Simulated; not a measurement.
# AlN: core levels

Where do the core levels of AlN lie? The cell is a structure deposited in the COD. Planned: a relaxation, then the dielectric response, then core holes.

The COD entry's cell or inner coordinates are ideal or old and differ from later refinements, so a difference from it is no clean test against experiment.

Program: an electronic-structure code. Level of theory: DFT, PBE, plane-wave PAW, default files, scalar-relativistic. These are calculated values, not measurements.

**The experiment to reproduce.**

From “Structural and optical properties of self-assembled AlN nanowires grown on SiO2/Si substrates by molecular beam epitaxy”, 2024, arxiv:2402.00216, for a bulk crystal of AlN at 0 K: band gap 6.0343 eV (an exciton energy, a little under the gap).

The runs below are set against these values where they give the same quantity.

## 1. Starting point

It takes space group P6_3mc (No. 186, hexagonal). The conventional cell has a = 3.113 Å, b = 3.113 Å, c = 4.981 Å, α = 90.00°, β = 90.00°, γ = 120.00°. Al (site symmetry 3m) has 4 N at 1.89 Å as nearest neighbours. N (site symmetry 3m) is surrounded by 4 Al at 1.89 Å.

As a file:

```cif
data_structure
_symmetry_space_group_name_H-M 'P6_3mc'
_symmetry_Int_Tables_number 186
_cell_length_a 3.1130
_cell_length_b 3.1130
_cell_length_c 4.9810
_cell_angle_alpha 90.000
_cell_angle_beta 90.000
_cell_angle_gamma 120.000
_cell_volume 41.80
loop_
_atom_site_label
_atom_site_type_symbol
_atom_site_symmetry_multiplicity
_atom_site_Wyckoff_symbol
_atom_site_fract_x
_atom_site_fract_y
_atom_site_fract_z
_atom_site_occupancy
Al1 Al 2 b 0.33333 0.66667 0.00000 1
N1 N 2 b 0.33333 0.66667 0.38000 1
```

## 2. Relaxation of the positions

input.yaml

```yaml
crystal:
  lattice:
    - [3.113, 0.0, 0.0]
    - [-1.5565, 2.695937082, 0.0]
    - [0.0, 0.0, 4.981]
  atoms:
    - { symbol: Al, position: [0.3333333333, 0.6666666667, 0.0] }
    - { symbol: Al, position: [0.6666666667, 0.3333333333, 0.5] }
    - { symbol: "N", position: [0.3333333333, 0.6666666667, 0.38] }
    - { symbol: "N", position: [0.6666666667, 0.3333333333, 0.88] }
kpoints:
  mp_grid: { grid: [10, 10, 6] }
scf:
  occupations: { method: fermi_dirac, width: 0.02 }
hamiltonian:
  xc: pbe
  pseudopotentials: { kind: paw }
output:
  forces: true
  stress: true
  populations: true
  efg:
    quadrupole_moments_barn: { Al: 0.1466, "N": 0.02044 }
    contact_densities: true
relax:
  f_tol: 0.02
  max_steps: 60
```

Started as:

```bash
$ dft run input.yaml --threads 1 --pin off --max-ram 2560MiB --backend cpu --events-out ev --progress --plain --runs-dir out
```

Standard output:

```text
Warning: output.stress: scf.convergence.dr2_threshold = 1e-7 eV (the SCF's general default) is looser than the 4e-10 eV advised for a printed stress (1e-10 eV for each atom of the cell: 4). What an SCF threshold leaves in a stress goes as its square root, and in the free energy as the threshold itself, and one threshold admits the most on a small cell: of the crystals measured, under no hybrid functional and no lock of the moments, on runs that ended without the residual-converged pass, on stresses that held no estimate of that error, the worst erred by over 100 MPa in a component at 1e-7 eV an atom and by under 5 at 1e-10. Every solve of this run answers to scf.convergence.dr2_threshold, and the tensor of one is reported: a single SCF on the reported geometry and on this run's grids (its basis.xc_grid and basis.ecutrho_ratio typed), with scf.convergence.dr2_threshold at 4e-10 eV or tighter, prints it and tightens no other solve. Else set scf.convergence.dr2_threshold to 4e-10 eV or tighter. The threshold is an SCF's pass mark: one that does not reach it within its budget of iterations ends unconverged, or closes short of it on a stop that the run arms, and scf.convergence.dr2_threshold's page says what that costs each kind of run
Warning: RAYON_NUM_THREADS=1 ignored (pool sized by the plan → 1); use --threads N
Engine: dft, aarch64-unknown-linux-gnu
Pseudopotentials: kind: paw
Pseudopotential: Al, paw, valence charge 3, recommended cutoff 420 eV (normal), Al.paw
Pseudopotential: N, paw, valence charge 5, recommended cutoff 420 eV (normal), N.paw
Functional definition: PBE
  parameter kappa = 0.804
  parameter beta = 0.06672455060314922
  exchange = pbe_x(kappa = kappa, mu = beta*pi^2/3)
  correlation = pbe_c(beta = beta)
Crystal: 4 atoms, lattice volume = 41.803 Å³
Basis set: ecut = 420 eV, 809 PW (Γ), exchange–correlation on 48×48×72 points (8 copies of the dense FFT grid, shifted against one another)
Bands: 12, of which v1, the nominal top of the filled ones, is band 8 counted from 1 (7 counted from 0)
Symmetry: 12 space group operations
Space group: P63mc (ITA 186), of the structure as read, at distance tolerance 3.5e-5 Å
k-points: 56 of 600 (time reversal used)
Non-local potential: Al, projectors of the file, l = 0: 2, l = 1: 2, l = 2: 1
Non-local potential: N, projectors of the file, l = 0: 2, l = 1: 2, l = 2: 1
PAW form: soft (Blöchl's): semilocal exchange-correlation on the pseudo side does not see the compensation charge
PAW one-centre angular grid: Al, 110 points (default); XC on 64 Gauss nodes
PAW one-centre angular grid: N, 110 points (default); XC on 64 Gauss nodes
Initial density: superposition of atomic densities (neutral atoms: chi_scale 0, normalization atom), corrected by the library's trained network
Initial wavefunctions: pseudopotential atomic-orbital guess
Functional: x = pbe(κ = 0.804, μ = 0.2195149727645171), c = pbe(β = 0.06672455060314922)
SCF iter   1: F=—  HF=-1848.497643 eV  |F-HF|=—  |Δ(HF+E_count)|=         —  Δρ=8.37e-4  dr2=1.47e-4  ethr=1.77e-3  ⟨swp⟩=6.2  Hψ=4581  notcnv=0
preconditioner: auto → none  [insulator: Δε(μ)=4.209 eV  Ē_g=13.125 eV  σ=0.020 eV  W_gap=1.00  n_scr=2 (ndim 8)  ℏωp=23.0 eV  f_vac=0.000  D(μ)=0.00/eV (n_scr^D=0)  ε∞_Penn≈4.1]
SCF iter   2: F=—  HF=-1848.497708 eV  |F-HF|=—  |Δ(HF+E_count)|=   6.48e-5  Δρ=3.97e-4  dr2=1.98e-5  ethr=9.18e-7  ⟨swp⟩=2.3  Hψ=1620  notcnv=0
iter 3 did not close the SCF: its close was put off for the readings that it lacked (scf_convergence_deferred on its scf_iter line)
SCF iter   3: F=-1848.497790 eV  HF=-1848.497787 eV  |F-HF|=2.74e-6  |Δ(HF+E_count)|=   7.95e-5  Δρ=7.81e-5  dr2=1.00e-6  ethr=1.24e-7  ⟨swp⟩=2.5  Hψ=1127  notcnv=0
iter 4 did not close the SCF: its close was put off for the readings that it lacked (scf_convergence_deferred on its scf_iter line)
SCF iter   4: F=-1848.497790 eV  HF=-1848.497790 eV  |F-HF|=1.19e-8  |Δ(HF+E_count)|=   3.03e-6  Δρ=8.32e-6  dr2=1.22e-8  ethr=6.26e-9  ⟨swp⟩=2.0  Hψ=1105  notcnv=0
iter 5 did not close the SCF: its close was put off for the readings that it lacked (scf_convergence_deferred on its scf_iter line)
SCF iter   5: F=-1848.497790 eV  HF=-1848.497790 eV  |F-HF|=1.30e-10  |Δ(HF+E_count)|=   1.37e-8  Δρ=1.32e-6  dr2=3.47e-10  ethr=7.65e-11  ⟨swp⟩=2.3  Hψ=1066  notcnv=0
SCF iter   6: F=-1848.497790 eV  HF=-1848.497790 eV  |F-HF|=7.96e-12  |Δ(HF+E_count)|=  4.09e-12  Δρ=1.83e-7  dr2=5.74e-12  ethr=2.17e-12  ⟨swp⟩=1.0  Hψ=1906  notcnv=0
SCF 1 converged in 6 iterations: F = -1848.497790 eV  dr2 = 5.74e-12
relax step   1: F+E_penalty+E_count = -1848.49779023 eV  Δ(F+E_penalty+E_count) = +0.000e0 eV  max|allowed force component| = 1.293e-1 eV/Å  Δτ_max = 0.0000 Å  (6 SCF iters, dr2 threshold 1.00e-5 eV, accepted)
Initial density: handed on by an earlier stage of this run
Initial wavefunctions: those handed on with the density
iter 1 solved again at ethr=1.80e-7 eV; its pass at ethr=3.10e-3 eV (dr2=2.89e-5 eV) is discarded
SCF iter   1: F=—  HF=-1848.498613 eV  |F-HF|=—  |Δ(HF+E_count)|=         —  Δρ=2.69e-4  dr2=3.03e-5  ethr=1.80e-7  ⟨swp⟩=1.0  Hψ=2748  notcnv=0
preconditioner: auto → none  [insulator: Δε(μ)=4.204 eV  Ē_g=13.128 eV  σ=0.020 eV  W_gap=1.00  n_scr=2 (ndim 8)  ℏωp=23.0 eV  f_vac=0.000  D(μ)=0.00/eV (n_scr^D=0)  ε∞_Penn≈4.1]
SCF iter   2: F=—  HF=-1848.498378 eV  |F-HF|=—  |Δ(HF+E_count)|=   2.35e-4  Δρ=8.85e-5  dr2=2.58e-6  ethr=1.80e-7  ⟨swp⟩=2.5  Hψ=1100  notcnv=0
iter 3 did not close the SCF: its close was put off for the readings that it lacked (scf_convergence_deferred on its scf_iter line)
SCF iter   3: F=-1848.498377 eV  HF=-1848.498377 eV  |F-HF|=9.71e-9  |Δ(HF+E_count)|=   6.34e-7  Δρ=1.94e-5  dr2=6.25e-8  ethr=1.61e-8  ⟨swp⟩=2.8  Hψ=1086  notcnv=0
iter 4 did not close the SCF: its close was put off for the readings that it lacked (scf_convergence_deferred on its scf_iter line)
SCF iter   4: F=-1848.498377 eV  HF=-1848.498377 eV  |F-HF|=1.28e-10  |Δ(HF+E_count)|=   1.18e-8  Δρ=1.20e-6  dr2=2.60e-10  ethr=3.91e-10  ⟨swp⟩=1.8  Hψ=982  notcnv=0
iter 5 did not close the SCF: its close was put off for the readings that it lacked (scf_convergence_deferred on its scf_iter line)
SCF iter   5: F=-1848.498377 eV  HF=-1848.498377 eV  |F-HF|=1.36e-12  |Δ(HF+E_count)|=  1.76e-10  Δρ=2.16e-7  dr2=1.03e-11  ethr=1.63e-12  ⟨swp⟩=2.4  Hψ=1067  notcnv=0
SCF iter   6: F=-1848.498377 eV  HF=-1848.498377 eV  |F-HF|=4.55e-13  |Δ(HF+E_count)|=  2.73e-12  Δρ=6.16e-8  dr2=1.26e-12  ethr=1.00e-12  ⟨swp⟩=1.0  Hψ=1568  notcnv=0
SCF 2 converged in 6 iterations: F = -1848.498377 eV  dr2 = 1.26e-12
relax step   2: F+E_penalty+E_count = -1848.49837710 eV  Δ(F+E_penalty+E_count) = -5.869e-4 eV  max|allowed force component| = 9.465e-2 eV/Å  Δτ_max = 0.0013 Å  (6 SCF iters, dr2 threshold 1.04e-6 eV, accepted)
SCF iter   1: F=—  HF=-1848.499385 eV  |F-HF|=—  |Δ(HF+E_count)|=         —  Δρ=7.36e-4  dr2=2.27e-4  ethr=1.42e-5  ⟨swp⟩=2.8  Hψ=2285  notcnv=0
preconditioner: auto → none  [insulator: Δε(μ)=4.180 eV  Ē_g=13.129 eV  σ=0.020 eV  W_gap=1.00  n_scr=2 (ndim 8)  ℏωp=23.0 eV  f_vac=0.000  D(μ)=0.00/eV (n_scr^D=0)  ε∞_Penn≈4.1]
SCF iter   2: F=—  HF=-1848.499074 eV  |F-HF|=—  |Δ(HF+E_count)|=   3.11e-4  Δρ=2.38e-4  dr2=1.89e-5  ethr=1.42e-6  ⟨swp⟩=2.0  Hψ=1456  notcnv=0
iter 3 did not close the SCF: its close was put off for the readings that it lacked (scf_convergence_deferred on its scf_iter line)
SCF iter   3: F=-1848.499070 eV  HF=-1848.499070 eV  |F-HF|=7.33e-8  |Δ(HF+E_count)|=   4.64e-6  Δρ=5.37e-5  dr2=4.83e-7  ethr=1.18e-7  ⟨swp⟩=2.8  Hψ=1090  notcnv=0
iter 4 did not close the SCF: its close was put off for the readings that it lacked (scf_convergence_deferred on its scf_iter line)
SCF iter   4: F=-1848.499070 eV  HF=-1848.499070 eV  |F-HF|=7.33e-10  |Δ(HF+E_count)|=   8.91e-8  Δρ=2.84e-6  dr2=1.52e-9  ethr=3.02e-9  ⟨swp⟩=1.8  Hψ=986  notcnv=0
iter 5 did not close the SCF: its close was put off for the readings that it lacked (scf_convergence_deferred on its scf_iter line)
SCF iter   5: F=-1848.499070 eV  HF=-1848.499070 eV  |F-HF|=8.19e-11  |Δ(HF+E_count)|=  9.45e-10  Δρ=6.78e-7  dr2=1.40e-10  ethr=9.49e-12  ⟨swp⟩=2.1  Hψ=1037  notcnv=0
SCF iter   6: F=-1848.499070 eV  HF=-1848.499070 eV  |F-HF|=9.09e-13  |Δ(HF+E_count)|=  1.55e-11  Δρ=1.33e-7  dr2=4.55e-12  ethr=1.00e-12  ⟨swp⟩=1.0  Hψ=1916  notcnv=0
SCF 3 converged in 6 iterations: F = -1848.499070 eV  dr2 = 4.55e-12
relax step   3: F+E_penalty+E_count = -1848.49906990 eV  Δ(F+E_penalty+E_count) = -6.928e-4 eV  max|allowed force component| = 2.312e-3 eV/Å  Δτ_max = 0.0036 Å  (6 SCF iters, dr2 threshold 5.60e-7 eV, accepted)
iter 1 solved again at ethr=2.23e-11 eV; its pass at ethr=3.10e-3 eV (dr2=3.58e-9 eV) is discarded
SCF iter   1: F=—  HF=-1848.499294 eV  |F-HF|=—  |Δ(HF+E_count)|=         —  Δρ=5.89e-6  dr2=4.09e-9  ethr=2.23e-11  ⟨swp⟩=2.1  Hψ=3108  notcnv=0
preconditioner: auto → none  [insulator: Δε(μ)=4.183 eV  Ē_g=13.130 eV  σ=0.020 eV  W_gap=1.00  n_scr=2 (ndim 8)  ℏωp=23.0 eV  f_vac=0.000  D(μ)=0.00/eV (n_scr^D=0)  ε∞_Penn≈4.1]
SCF iter   2: F=—  HF=-1848.499070 eV  |F-HF|=—  |Δ(HF+E_count)|=   2.25e-4  Δρ=3.00e-6  dr2=1.24e-9  ethr=2.23e-11  ⟨swp⟩=1.7  Hψ=2537  notcnv=0
iter 3 did not close the SCF: its close was put off for the readings that it lacked (scf_convergence_deferred on its scf_iter line)
SCF iter   3: F=-1848.499070 eV  HF=-1848.499070 eV  |F-HF|=3.79e-10  |Δ(HF+E_count)|=  4.16e-10  Δρ=1.98e-6  dr2=4.86e-10  ethr=7.77e-12  ⟨swp⟩=1.0  Hψ=672  notcnv=0
iter 4 did not close the SCF: its close was put off for the readings that it lacked (scf_convergence_deferred on its scf_iter line)
SCF iter   4: F=-1848.499070 eV  HF=-1848.499070 eV  |F-HF|=1.86e-10  |Δ(HF+E_count)|=  2.24e-10  Δρ=1.32e-6  dr2=2.05e-10  ethr=3.04e-12  ⟨swp⟩=1.0  Hψ=672  notcnv=0
iter 5 did not close the SCF: its close was put off for the readings that it lacked (scf_convergence_deferred on its scf_iter line)
SCF iter   5: F=-1848.499070 eV  HF=-1848.499070 eV  |F-HF|=6.64e-11  |Δ(HF+E_count)|=  1.33e-10  Δρ=7.78e-7  dr2=7.04e-11  ethr=1.28e-12  ⟨swp⟩=1.0  Hψ=672  notcnv=0
SCF iter   6: F=-1848.499070 eV  HF=-1848.499070 eV  |F-HF|=1.59e-11  |Δ(HF+E_count)|=  5.57e-11  Δρ=3.83e-7  dr2=1.71e-11  ethr=1.00e-12  ⟨swp⟩=1.0  Hψ=1568  notcnv=0
SCF 4 converged in 6 iterations: F = -1848.499070 eV  dr2 = 1.71e-11
relax step   4: F+E_penalty+E_count = -1848.49906990 eV  Δ(F+E_penalty+E_count) = -4.547e-13 eV  max|allowed force component| = 2.314e-3 eV/Å  Δτ_max = 0.0000 Å  (6 SCF iters, accepted)
NSCF: frozen V_eff on 56 k-points
the band table was solved once a step of the walk had ended and its energy, with any forces and stress, was formed, with the checks that follow a solve (4090 applications of the Hamiltonian). They found nothing against the state; the energy, forces and stress were not computed again (output.eigenvalues in the input reference)
SCF converged after 6 iterations
Free energy (F): -1848.499070 eV
Harris-Foulkes:  -1848.499070 eV  (|F-HF|=1.59e-11)
Internal energy: -1848.499070 eV  (E = F + TS)
E sigma→0 (E₀):  -1848.499070 eV
Fermi energy:    9.245888 eV
--- Per-component energies (eV) ---
  E_band       = 30.376162
  E_kinetic    = 318.946683
  E_local      = -448.252367  (includes V_loc(G=0)·N_el)
  E_nonlocal   = 110.836667
  E_hartree    = 155.682211
  E_xc         = -203.724961
  E_vxc        = -215.994443  (∫ρ·V_xc dr)
  E_paw        = -1190.318411  (= ΣΔE_a)
  E_vpaw       = -46.525011  (= ΣTr[D̂ρ^β])
  E_aug_tail   = 0.000194  (compensation charges beyond the density's cutoff)
  E_ewald      = -591.669086
  E_smearing   = -0.000000  (= −TS)
  E_closure    = -0.000000  (closes the sum)
  Σ components = -1848.499070   (vs F -1848.499070, Δ=0.00e0)
--- Forces (eV/Å), atoms counted from 1 ---
  atom   1  Al     0.00000000    -0.00000000    -0.00232091
  atom   2  Al     0.00000000     0.00000000    -0.00232091
  atom   3  N     -0.00000000     0.00000000     0.00230749
  atom   4  N      0.00000000    -0.00000000     0.00230749
  max |Σ_I F_I| component: 2.68e-5 eV/Å
--- Stress (GPa, compression-positive) ---
        3.609143       0.000000      -0.000000
        0.000000       3.609143       0.000000
       -0.000000       0.000000       3.819537
  P = ⅓ Tr σ = 3.6793 GPa (36.793 kbar)
--- PAW observables at the nuclei: V_zz in 10²¹ V/m², potentials from the cell's mean, atoms counted from 1 ---
  atom   1  Al V_zz =    +0.484717   η = 0.0000   by run symmetry: allowed   C_q = +1.7182 MHz
            electrostatic potential = -1231.295286 V   contact ρ = 10081.559645 e/Å³
  atom   2  Al V_zz =    +0.484717   η = 0.0000   by run symmetry: allowed   C_q = +1.7182 MHz
            electrostatic potential = -1231.295286 V   contact ρ = 10081.559645 e/Å³
  atom   3  N  V_zz =    -0.017242   η = 0.0000   by run symmetry: allowed   C_q = -0.0085 MHz
            electrostatic potential = -516.674238 V   contact ρ = 1412.643630 e/Å³
  atom   4  N  V_zz =    -0.017242   η = 0.0000   by run symmetry: allowed   C_q = -0.0085 MHz
            electrostatic potential = -516.674238 V   contact ρ = 1412.643630 e/Å³
--- Band table (eV; the first three rows and the last of 56) ---
  k-point 0: bands = ["-8.0268", "-5.8850", "1.1674", "6.2769", "6.2769", "6.9265", "6.9265", "7.1513", "11.3345", "13.7947", "17.7538", "18.2893"]
  k-point 1: bands = ["-7.9206", "-6.0915", "1.5370", "6.3183", "6.3183", "6.5477", "6.8803", "6.8803", "11.8307", "13.8619", "17.5784", "18.2571"]
  k-point 2: bands = ["-7.6128", "-6.5834", "2.5070", "5.2578", "6.4321", "6.4321", "6.7566", "6.7566", "12.7869", "13.9224", "17.2997", "18.2989"]
  k-point 55: bands = ["-5.5264", "-5.5264", "2.2293", "2.2293", "3.5042", "3.5042", "6.3287", "6.3287", "14.2197", "14.2197", "15.3799", "15.3799"]
--- Relaxed structure (4 steps of the walk, 4 accepted, 0 SCFs on fresh bases) ---
  F+E_penalty+E_count = -1848.49906990 eV   max|allowed force component| = 2.314e-3 eV/Å
  atoms:
    - { symbol: Al, position: [0.33333333333333337, 0.6666666666666667, -0.0009850665912003727] }
    - { symbol: Al, position: [0.6666666666666666, 0.33333333333333337, 0.4990149334087996] }
    - { symbol: N, position: [0.33333333333333337, 0.6666666666666667, 0.38098506659120035] }
    - { symbol: N, position: [0.6666666666666666, 0.33333333333333337, 0.8809850665912003] }
--- Löwdin populations: 4 sites ---
  site symbol       q [e]
     0     Al      1.9020
     1     Al      1.9020
     2      N      6.0341
     3      N      6.0341
  spilling = 0.007995 (of n_electrons = 16.000000)
```

Wall time 9.8 s (1 thread of Arm Neoverse V2, shared host); peak memory 0.35 GiB.

Relaxation path:

| step | energy change (eV) | largest force component (eV/Å) |
| --- | --- | --- |
| 1 | 0.0000 | 0.129 |
| 2 | -0.0006 | 0.095 |
| 3 | -0.0013 | 0.002 |
| 4 | -0.0013 | 0.002 |

Largest displacement: 0.005 Å (atom 2 and its like, Al); mean 0.005 Å.

The run ends with gap on the mesh 4.18 eV, largest force 0.002 eV/Å, pressure 3.7 GPa.

Site by site (atoms counted from 1):

```tsv
site	atoms	first shell	V_zz (10²¹ V/m²)	η	C_Q (MHz)
Al	1, 2	4 N at 1.89–1.90 Å; also 1 N at 3.08 Å	0.48	0.00	1.72 (²⁷Al)
N	3, 4	4 Al at 1.89–1.90 Å; also 1 Al at 3.08 Å	-0.017	0.00	-0.009 (¹⁴N)
```

Conventions: |V_zz| ≥ |V_yy| ≥ |V_xx|, η = (V_xx − V_yy)/V_zz, C_Q = eQV_zz/h. Quadrupole moments are those of Pyykkö's year-2017 table.

Direction of the V_zz axis (Cartesian unit vector):

| site | atom | x | y | z |
| --- | --- | --- | --- | --- |
| Al | 1 | 0.00 | 0.00 | 1.00 |

## 3. Electronic dielectric response

input.yaml

```yaml
crystal:
  lattice:
    - [3.113, 0.0, 0.0]
    - [-1.5565, 2.695937082, 0.0]
    - [0.0, 0.0, 4.981]
  atoms:
    - { symbol: Al, position: [0.3333333333, 0.6666666667, -0.0009850666] }
    - { symbol: Al, position: [0.6666666667, 0.3333333333, 0.4990149334] }
    - { symbol: "N", position: [0.3333333333, 0.6666666667, 0.3809850666] }
    - { symbol: "N", position: [0.6666666667, 0.3333333333, 0.8809850666] }
kpoints:
  mp_grid: { grid: [10, 10, 6] }
scf:
  occupations: { method: fixed }
hamiltonian:
  xc: pbe
  pseudopotentials: { kind: paw }
output:
  forces: true
dielectric:
  field_mesh: kpoints
```

Started as:

```bash
$ dft run input.yaml --threads 1 --pin off --max-ram 2560MiB --backend cpu --events-out ev --progress --plain --runs-dir out
```

Standard output, cut to the lines that bear on the results:

```text
Warning: RAYON_NUM_THREADS=1 ignored (pool sized by the plan → 1); use --threads N
[...]
[... 4 set-up lines as earlier in the session ...]
[...]
Crystal: 4 atoms, lattice volume = 41.803 Å³
Basis set: ecut = 420 eV, 809 PW (Γ), exchange–correlation on 48×48×72 points (8 copies of the dense FFT grid, shifted against one another)
Bands: 12, of which v1, the nominal top of the filled ones, is band 8 counted from 1 (7 counted from 0)
[... 1 set-up line as earlier in the session ...]
k-points: 172 of 600 (irreducible under 2 space group operations, time reversal used)
[...]
SCF iter   1: F=—  HF=-1848.498711 eV  |F-HF|=—  |Δ(HF+E_count)|=         —  Δρ=8.37e-4  dr2=1.45e-4  ethr=1.77e-3  ⟨swp⟩=5.0  Hψ=11455  notcnv=0  defer=315
[...]
  ε∞ (high-frequency dielectric tensor):
        4.438210    -0.000000     0.000000
       -0.000000     4.438210    -0.000000
        0.000000     0.000000     4.660928
  Born effective charges Z* (e; rows j = field, columns β = displacement):
    site 0:
         2.52674   -0.00000   -0.00000
        -0.00000    2.52674    0.00000
        -0.00000    0.00000    2.68800
    site 1:
         2.52674   -0.00000    0.00000
        -0.00000    2.52674   -0.00000
         0.00000   -0.00000    2.68800
    site 2:
        -2.52674    0.00000    0.00000
         0.00000   -2.52674   -0.00000
        -0.00000    0.00000   -2.68800
    site 3:
        -2.52674    0.00000   -0.00000
         0.00000   -2.52674    0.00000
         0.00000   -0.00000   -2.68800
  Z* charge neutrality: 6.177e-5 e pre-enforcement
  k-mesh period / interband length: 29.9 Å / 1.75 Å = 17.07 at k = (0.0000, 0.0000, 0.0000), direct gap 4.183 eV — 14 or more, which is no proof of convergence
```

Wall time 34 s (1 thread of Arm Neoverse V2, shared host); peak memory 0.51 GiB.

Principal values of ε∞: 4.44, 4.44, 4.66; mean 4.51.

| element | atoms | principal values of Z* (e) | mean |
| --- | --- | --- | --- |
| Al | 1, 2 | +2.53, +2.53, +2.69 | +2.58 |
| N | 3, 4 | -2.69, -2.53, -2.53 | -2.58 |

[end of part 1 of 2]
